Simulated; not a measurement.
TmCd:

```
Tm Cd
1.0
     3.64500    0.00000    0.00000
     0.00000    3.64500    0.00000
     0.00000    0.00000    3.64500
Tm Cd
1 1
Cartesian
  1.8225 1.8225 1.8225
  0.0000 0.0000 0.0000
```

Alike in all runs: program unnamed; functional PBEsol; potentials or basis built-in PAW; cutoff 420 eV (not typed: the program's choice for these potentials); k mesh 7 × 7 × 7; occupations fermi-dirac, width 0.05 eV.

Starts and where they ended:

```tsv
start	free energy over the lowest (meV/atom)	net moment (μB)	site or absolute moments (μB)	gap
collinear spin, ferromagnetic start of up to 3.5 μB	0.0	1.33	Tm +1.33; Cd +0.00	none (metal or under the smearing width)
collinear spin, ferromagnetic start of up to 2 μB	1.0	1.33	Tm +1.32; Cd +0.00	none (metal or under the smearing width)
collinear spin, random start of up to 1.13 μB	0.0	-1.33	Tm -1.33; Cd -0.00	none (metal or under the smearing width)
no spin polarisation	130.2	-	-	none (metal or under the smearing width)
```

Allowing spin polarisation gains 130 meV/atom. A still lower state may exist.

Caveats: without U or exact exchange the f levels are misplaced, which can close gaps and shift moments and volumes; the magnetic or orbital state may not be the lowest (some runs); spin-orbit coupling is left out, which moves the levels of the heavy elements (some runs).

Run times: 4 timed runs behind this (PBEsol single point; inputs of 2 atoms) took 1.1 to 18 s of wall time each, on 2 threads of Arm Neoverse V2. Launch command: `dft run input.yaml --threads 2 --pin off --max-ram 5632MiB --backend cpu --events-out ev --progress --plain --runs-dir out`. The hosts were shared, so the times are rough. The program was a development build.
